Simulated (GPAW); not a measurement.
A run of GPAW 26.7.0:

The input run.py:

```python
from ase.filters import FrechetCellFilter
from ase.io import read, write
from ase.optimize import LBFGS
from ase.units import GPa
from gpaw import GPAW, PW

atoms = read('TaC.xyz')

calc = GPAW(mode=PW(800),
            xc='revPBE',
            kpts={'size': (10, 10, 10), 'gamma': True},
            occupations={'name': 'fermi-dirac', 'width': 0.05},
            nbands=19,
            convergence={'density': 1e-05, 'forces': 0.0001},
            maxiter=150,
            txt='gpaw.txt')
atoms.calc = calc
opt = LBFGS(FrechetCellFilter(atoms, scalar_pressure=-2 * GPa), trajectory='relax.traj', logfile='-')
done = opt.run(fmax=0.01, steps=100)
calc.write('gs.gpw')
write('result.traj', atoms)
print('Converged:', done)
print('Cell:', atoms.cell.cellpar().round(4))
print('Volume:', round(atoms.get_volume(), 4))
print(atoms.get_scaled_positions().round(5))
```

File TaC.xyz:

```xyz
2
Lattice="0.0000000000 2.2230000000 2.2230000000 2.2230000000 0.0000000000 2.2230000000 2.2230000000 2.2230000000 0.0000000000" Properties=species:S:1:pos:R:3 pbc="T T T"
Ta     0.0000000000      0.0000000000      0.0000000000
C      2.2230000000      2.2230000000      2.2230000000
```

Potentials or basis: the program's PAW data sets (release 1.2.1) made for this functional, pw.

Launch:

```sh
$ OMP_NUM_THREADS=1 python run.py
```

Hardware: 1 thread of Arm Neoverse V1, on a shared host.

**Question.** Estimate the wall time of this run.

**Answer.** Wall time 75 s on 1 thread of Arm Neoverse V1, on a shared host, peak memory 0.24 GiB. Counts: scf iterations 35, plane waves 1158, bands 19, k points 47, ion steps 4.
